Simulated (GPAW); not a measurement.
# PtSeS (P3m1) in GPAW: convergence with bands over the usual count

Aim: find how far bands over the usual count must go before the results for PtSeS settle, at PBE. This setting moves, with any that are tied to it; all else stays.

Everything below comes from runs of GPAW 26.7.0. Logs are shortened: lines on timing, memory, paths and dates and some standing lists are left out, and cuts for length are marked. The log counts tension as positive stress, the text compression.

## 1. Starting point

Symmetry: P3m1, No. 156, trigonal system. Conventional cell: a = 3.682 Å, b = 3.682 Å, c = 5.426 Å, α = 90.00°, β = 90.00°, γ = 120.00°. Pt (site symmetry 3m) has 3 S at 2.44 Å and 3 Se at 2.51 Å as nearest neighbours. Se (site symmetry 3m) is surrounded by 3 Pt at 2.51 Å. Around S (site symmetry 3m) lie 3 Pt at 2.44 Å.

The cell comes from a database or a generator and needn't be the stable form of this composition.

## 2. With bands over the usual count 0.72

Input file run.py:

```python
from ase import Atoms
from ase.dft.bandgap import bandgap
from ase.io import write
from ase.units import GPa
from gpaw import GPAW, PW

atoms = Atoms(['Pt', 'Se', 'S'],
              cell=[[3.6824833998, 0.0, 0.0],
                    [-1.8412416999, 3.1891241733, 0.0],
                    [0.0, 0.0, 5.42638]],
              scaled_positions=[[0.3333333333, 0.6666666667, 0.008069],
                                [0.0, 0.0, 0.76167],
                                [0.6666666667, 0.3333333333, 0.230261]],
              pbc=True)

calc = GPAW(mode=PW(600),
            xc='PBE',
            kpts={'size': (6, 6, 4), 'gamma': True},
            occupations={'name': 'fermi-dirac', 'width': 0.05},
            nbands=19,
            convergence={'density': 1e-05, 'energy': 1e-05},
            maxiter=100,
            txt='gpaw.txt')
atoms.calc = calc
energy = atoms.get_potential_energy()
forces = atoms.get_forces()
stress = atoms.get_stress()
calc.write('gs.gpw')
write('result.traj', atoms)
print(f'Energy: {energy:.6f} eV')
print('Forces (eV/A):')
print(forces.round(4))
print('Stress (GPa):', (stress / GPa).round(3))
print('Fermi level:', round(calc.get_fermi_level(), 4), 'eV')
print(f'Gap: {bandgap(calc)[0]:.4f} eV, direct: {bandgap(calc, direct=True)[0]:.4f} eV')
```

Potentials or basis: GPAW PAW data sets (gpaw-data 1.2.1), pw.

Started as:

```console
$ OMP_NUM_THREADS=1 python run.py
```

gpaw.txt:

```text
__  _  _
 | _ |_)|_||  |
 |__||  | ||/\| - 26.7.0

Input parameters:
  mode=PW(ecut=600.0),
  convergence={'density': 1e-05, 'energy': 1e-05},
  kpts=MonkhorstPack(size=(6, 6, 4), gamma=True),
  maxiter=100,
  nbands=19,
  occupations=Occupations(name='fermi-dirac', width=0.05),
  xc=XC(name='PBE')

Diagonalizing LCAO Hamiltonian
Converting LCAO to pw mode

       Se

            S
        Pt

Atoms  # Å, Bohr magnetons
|   | symbol |         x |        y |        z |    initial magnetic moments |
|---|--------|-----------|----------|----------|-----------------------------|
| 0 |     Pt | -0.000000 | 2.126083 | 0.043785 | ( 0.0000,  0.0000,  0.0000) |
| 1 |     Se |  0.000000 | 0.000000 | 4.133111 | ( 0.0000,  0.0000,  0.0000) |
| 2 |      S |  1.841242 | 1.063041 | 1.249484 | ( 0.0000,  0.0000,  0.0000) |

Unit cell  # Å
| periodic |         x |        y |        z |  lengths |     angles |
|----------|-----------|----------|----------|----------|------------|
|      yes |  3.682483 | 0.000000 | 0.000000 | 3.682483 |  90.000000 |
|      yes | -1.841242 | 3.189124 | 0.000000 | 3.682483 |  90.000000 |
|      yes |  0.000000 | 0.000000 | 5.426380 | 5.426380 | 120.000000 |

Number of symmetries: 6
Symmetry operations  # r_c * U_cc + t_c -> r_c
|   | kind |            matrix            |
|---|------|------------------------------|
| 0 |  σ   |  1, 1, 0,  0,-1, 0,  0, 0, 1 |
| 1 |  E   |  1, 0, 0,  0, 1, 0,  0, 0, 1 |
| 2 |  C3  |  0, 1, 0, -1,-1, 0,  0, 0, 1 |
| 3 |  σ   |  0,-1, 0, -1, 0, 0,  0, 0, 1 |
| 4 |  σ   | -1, 0, 0,  1, 1, 0,  0, 0, 1 |
| 5 |  C3  | -1,-1, 0,  1, 0, 0,  0, 0, 1 |

BZ-sampling:
  Number of BZ points: 144
  Number of IBZ points: 24

  Monkhorst-Pack size: [6, 6, 4]
  Monkhorst-Pack shift: [0.08333333333333333, 0.08333333333333333, 0.125]

K-points  # in reciprocal-cell coordinates
|     |                                coordinates |     weight |
|-----|--------------------------------------------|------------|
|   0 | (  0.00000000,   0.00000000,   0.00000000) | 0.00694444 |
|   1 | (  0.00000000,   0.00000000,   0.25000000) | 0.01388889 |
|   2 | (  0.00000000,   0.00000000,   0.50000000) | 0.00694444 |
|   3 | (  0.16666667,   0.00000000,  -0.25000000) | 0.04166667 |
|   4 | (  0.16666667,   0.00000000,   0.00000000) | 0.04166667 |
|   5 | (  0.16666667,   0.00000000,   0.25000000) | 0.04166667 |
|   6 | (  0.16666667,   0.00000000,   0.50000000) | 0.04166667 |
|   7 | (  0.33333333,  -0.16666667,   0.00000000) | 0.04166667 |
|   8 | (  0.33333333,  -0.16666667,   0.25000000) | 0.08333333 |
|   9 | (  0.33333333,  -0.16666667,   0.50000000) | 0.04166667 |
| ... |                                            |            |
|  23 | (  0.50000000,   0.50000000,   0.50000000) | 0.02083333 |

Plane wave coefficients: 2151
Cutoff: 600.0 eV

Spin-components: 1 (collinear spins)
Bands:           19
Projectors:      16
Spin-degeneracy: 2
Datatype:        complex128

Parallelization:
  kpt:    1
  domain: 1
  band:   1

Density:
  Valence electrons: 28.0
  Components: 1
  Grid points: [21 21 32]
  Charge: 0.0  # |e|

Potential:
  Grid points: [21 21 32]

species:
  Pt:
    name:    Platinum
    Z:       78.0
    valence: 16
    core:    62
    charge:  0.0  # [|e|]
    compensation charges:
      type: gauss
      rc: 0.41  # [Å]
      lmax: 2
    cutoffs:
      filter: 2.26  # [Å]
      core: 2.26  # [Å]
    projectors
    | kind |    occ | energy [eV] | rcut [Å] |
    |------|--------|-------------|----------|
    |   6s |  1.000 |      -5.628 |    1.307 |
    |   5p |  6.000 |     -56.051 |    1.371 |
    |   6p |  0.000 |      -0.845 |    1.371 |
    |   5d |  9.000 |      -6.153 |    1.307 |
    |    s |        |      21.583 |    1.307 |
    |    d |        |      21.058 |    1.307 |

    Using partial waves for Pt as LCAO basis

  Se:
    name:    Selenium
    Z:       34.0
    valence: 6
    core:    28
    charge:  0.0  # [|e|]
    compensation charges:
      type: gauss
      rc: 0.27  # [Å]
      lmax: 2
    cutoffs:
      filter: 1.77  # [Å]
      core: 2.67  # [Å]
    projectors
    | kind |    occ | energy [eV] | rcut [Å] |
    |------|--------|-------------|----------|
    |   4s |  2.000 |     -17.277 |    0.847 |
    |   4p |  4.000 |      -6.512 |    1.005 |
    |    s |        |       9.935 |    0.847 |
    |    p |        |      20.699 |    1.005 |
    |    d |        |       0.000 |    0.847 |

    Using partial waves for Se as LCAO basis

  S:
    name:    Sulfur
    Z:       16.0
    valence: 6
    core:    10
    charge:  0.0  # [|e|]
    compensation charges:
      type: gauss
      rc: 0.24  # [Å]
      lmax: 2
    cutoffs:
      filter: 1.77  # [Å]
      core: 1.66  # [Å]
    projectors
    | kind |    occ | energy [eV] | rcut [Å] |
    |------|--------|-------------|----------|
    |   3s |  2.000 |     -17.254 |    0.974 |
    |   3p |  4.000 |      -7.008 |    0.979 |
    |    s |        |       9.957 |    0.974 |
    |    p |        |      20.203 |    0.979 |
    |    d |        |       0.000 |    0.900 |

    Using partial waves for S as LCAO basis

Reference energy: -577336.514796  # eV

eigensolver:
  PPCG
  Converge bands: occupied
  niter=2

density mixing:
  MSR1-Mixer
  Pratt-step length: 0.05
  Maximum mixing coefficient: 0.75
  Old densities: 10
  SVD Regularization: 0.005
  Good broyden scale: 1.0
  Trust region scale: 1.0
  Backstep threshold: 4.0
  History deletion threshold: 6.0
  Fourier metric: weight=20.0, sigma=0.015

occupation numbers:
  Fermi-Dirac:
    width: 0.0500  # eV

poisson solver:
  ecut: 4800.0  # eV

xc functional:
  name: PBE with 2 nearest neighbor stencil

convergence criteria:
- Maximum integral of absolute [dens]ity change: 1e-05 electrons / valence electron
- Maximum [total energy] change in last 3 cyles: 1e-05 eV / valence electron
- Maximum integral of absolute [eigenst]ate change: 4e-08 eV^2 / valence electron
maximum number of iterations: 100

SCF iterations
|iter     | |      energy | eigst |  dens |
|---------|-|-------------|-------|-------|
|iter:   1| |  -16.256087 | +0.26 |       |
|iter:   2| |  -15.823151 | -1.53 | -1.09 |
|iter:   3| |  -15.117282 | -1.17 | -1.16 |
|iter:   4| |  -15.099121 | -2.56 | -1.60 |
|iter:   5| |  -15.091024 | -2.83 | -1.81 |
|iter:   6| |  -15.083690 | -3.20 | -2.09 |
|iter:   7| |  -15.083710 | -4.48 | -2.79 |
|iter:   8| |  -15.083761c| -5.07 | -3.26 |
|iter:   9| |  -15.083764c| -6.41 | -3.99 |
|iter:  10| |  -15.083765c| -7.52c| -4.62 |
|iter:  11| |  -15.083765c| -7.61c| -5.05c|

Converged in 11 steps
Energy contributions relative to reference atoms: (reference = -577336.514796)

Energy contributions:
  Kinetic:          -2.492027
  Coulomb:          -0.948889
  Zero:             -0.373159
  External:          0.000000
  Xc:              -11.269587
  Entropy:          -0.000203
  Spinorbit:         0.000000
  ----------------------------
  Free energy:     -15.083866
  Extrapolated:    -15.083765

dipole moment: (-7.578707, -11.271687, -17.693773)  # |e|*Ang

Fermi level: 6.663
Eigenvalues  # (at kpt = [0.000, 0.000, 0.000])
| band index |      eig [eV] | occ [0-2] |
|------------|---------------|-----------|
|          0 |       -47.045 |     2.000 |
|        ... |               |           |
|          6 |         0.518 |     2.000 |
|          7 |         0.518 |     2.000 |
|          8 |         2.932 |     2.000 |
|          9 |         2.932 |     2.000 |
|         10 |         4.392 |     2.000 |
|         11 |         5.605 |     2.000 |
|         12 |         5.605 |     2.000 |
|         13 |         6.451 |     1.972 |
|         14 |         8.439 |     0.000 |
|         15 |         8.439 |     0.000 |
|         16 |        10.878 |     0.000 |
|         17 |        11.199 |     0.000 |
|         18 |        14.313 |     0.000 |

Gap: 0.442 eV
Transition (v -> c):
  (s=0, k=0, n=13, [0.00, 0.00, 0.00]) -> (s=0, k=14, n=14, [0.33, 0.33, 0.00])
Direct/indirect transitions are different
Direct gap: 1.202 eV
Transition at: (s=0, k=3, n=13, [0.17, 0.00, -0.25])

Forces  # eV/Ang
|        x |       y |        z |
|----------|---------|----------|
|  0.00000 | 0.00000 | -0.02690 |  # Pt   0
|  0.00000 | 0.00000 |  0.16278 |  # Se   1
| -0.00000 | 0.00000 | -0.13583 |  # S    2

Stress tensor  # eV/Ang^3
|         x |         y |        z |
|-----------|-----------|----------|
|  0.003338 | -0.000000 | 0.000000 |
| -0.000000 |  0.003338 | 0.000000 |
|  0.000000 |  0.000000 | 0.001689 |

# Writing to gs.gpw (mode='')
```

Run time: 13 s. Hardware: 1 thread of Intel Xeon Platinum 8488C (Sapphire Rapids), shared host; peak memory 0.17 GiB.

Results:

```yaml
Free_energy: -15.0839 eV
Pressure: -0.4 GPa
Largest_force: 0.163 eV/Å
Band_gap_on_the_k_mesh: 0.44 eV, indirect (least direct gap 1.20 eV)
```

## 3. With bands over the usual count 0.8

run.py: that of step 2 with these lines changed.

```diff
@@ -19,3 +19,3 @@
             occupations={'name': 'fermi-dirac', 'width': 0.05},
-            nbands=19,
+            nbands=21,
             convergence={'density': 1e-05, 'energy': 1e-05},
```

Potentials or basis: GPAW PAW data sets (gpaw-data 1.2.1), pw.

Started as:

```console
$ OMP_NUM_THREADS=1 python run.py
```

Wall time 15 s (1 thread of Intel Xeon Platinum 8488C (Sapphire Rapids), shared host); peak memory 0.18 GiB.

Results (log left out):

* Free energy: -15.0839 eV
* Pressure: -0.4 GPa
* Largest force: 0.163 eV/Å
* Band gap on the k mesh: 0.44 eV, indirect (least direct gap 1.20 eV)

## 4. With bands over the usual count 0.9

run.py: that of step 3 with these lines changed.

```diff
@@ -19,3 +19,3 @@
             occupations={'name': 'fermi-dirac', 'width': 0.05},
-            nbands=21,
+            nbands=24,
             convergence={'density': 1e-05, 'energy': 1e-05},
```

Started as:

```console
$ OMP_NUM_THREADS=1 python run.py
```

It took 16 s on 1 thread of Intel Xeon Platinum 8488C (Sapphire Rapids), shared host; peak memory 0.18 GiB.

Results (log left out):

- Free energy: -15.0839 eV
- Pressure: -0.4 GPa
- Largest force: 0.163 eV/Å
- Band gap on the k mesh: 0.44 eV, indirect (least direct gap 1.20 eV)

## 5. With bands over the usual count 1

run.py: that of step 4 with these lines changed.

```diff
@@ -19,3 +19,3 @@
             occupations={'name': 'fermi-dirac', 'width': 0.05},
-            nbands=24,
+            nbands=26,
             convergence={'density': 1e-05, 'energy': 1e-05},
```

Started as:

```console
$ OMP_NUM_THREADS=1 python run.py
```

Run time: 19 s. Hardware: 1 thread of Intel Xeon Platinum 8488C (Sapphire Rapids), shared host; peak memory 0.18 GiB.

It converged, with:

```
Free energy            : -15.0839 eV
Pressure               : -0.4 GPa
Largest force          : 0.163 eV/Å
Band gap on the k mesh : 0.44 eV, indirect (least direct gap 1.20 eV)
```

## 6. With bands over the usual count 1.3

run.py: that of step 5 with these lines changed.

```diff
@@ -19,3 +19,3 @@
             occupations={'name': 'fermi-dirac', 'width': 0.05},
-            nbands=26,
+            nbands=34,
             convergence={'density': 1e-05, 'energy': 1e-05},
```

Potentials or basis: GPAW PAW data sets (gpaw-data 1.2.1), pw.

Started as:

```console
$ OMP_NUM_THREADS=1 python run.py
```

Run time: 23 s. Hardware: 1 thread of Intel Xeon Platinum 8488C (Sapphire Rapids), shared host; peak memory 0.19 GiB.

The run converged. Its results:

```yaml
Free_energy: -15.0839 eV
Pressure: -0.4 GPa
Largest_force: 0.163 eV/Å
Band_gap_on_the_k_mesh: 0.44 eV, indirect (least direct gap 1.20 eV)
```

## 7. With bands over the usual count 1.7

run.py: that of step 6 with these lines changed.

```diff
@@ -19,3 +19,3 @@
             occupations={'name': 'fermi-dirac', 'width': 0.05},
-            nbands=34,
+            nbands=45,
             convergence={'density': 1e-05, 'energy': 1e-05},
```

Started as:

```console
$ OMP_NUM_THREADS=1 python run.py
```

Wall time 31 s (1 thread of Intel Xeon Platinum 8488C (Sapphire Rapids), shared host); peak memory 0.2 GiB.

The run converged. Its results:

```yaml
Free_energy: -15.0839 eV
Pressure: -0.4 GPa
Largest_force: 0.163 eV/Å
Band_gap_on_the_k_mesh: 0.44 eV, indirect (least direct gap 1.20 eV)
```

## 8. With bands over the usual count 2.5

run.py: that of step 7 with these lines changed.

```diff
@@ -19,3 +19,3 @@
             occupations={'name': 'fermi-dirac', 'width': 0.05},
-            nbands=45,
+            nbands=65,
             convergence={'density': 1e-05, 'energy': 1e-05},
```

Started as:

```console
$ OMP_NUM_THREADS=1 python run.py
```

Run time: 43 s. Hardware: 1 thread of Intel Xeon Platinum 8488C (Sapphire Rapids), shared host; peak memory 0.21 GiB.

It converged, with:

```
Free energy            : -15.0839 eV
Pressure               : -0.4 GPa
Largest force          : 0.163 eV/Å
Band gap on the k mesh : 0.44 eV, indirect (least direct gap 1.20 eV)
```

## 9. Summary

```
bands over the usual count  energy less the tightest run, at zero smearing (meV/atom)  SCF cycles  CPU time (s)  peak memory (GiB)
                      0.72                                                       0.00          11            13               0.17
                       0.8                                                       0.00          11            15               0.18
                       0.9                                                       0.00          11            16               0.18
                         1                                                       0.00          11            19               0.18
                       1.3                                                       0.00          11            23               0.19
                       1.7                                                       0.00          11            31                0.2
                       2.5                                                       0.00          12            43               0.21
```

Against the tightest run, the energy stays within 1 meV/atom from 0.72 on. The tightest run that finished is the yardstick and may itself not be fully converged.

Caveats: spin-orbit coupling is left out, which moves the levels of the heavy elements; this functional lacks dispersion, which binds the layers, so the pressure and a relaxed spacing across them are unreliable.
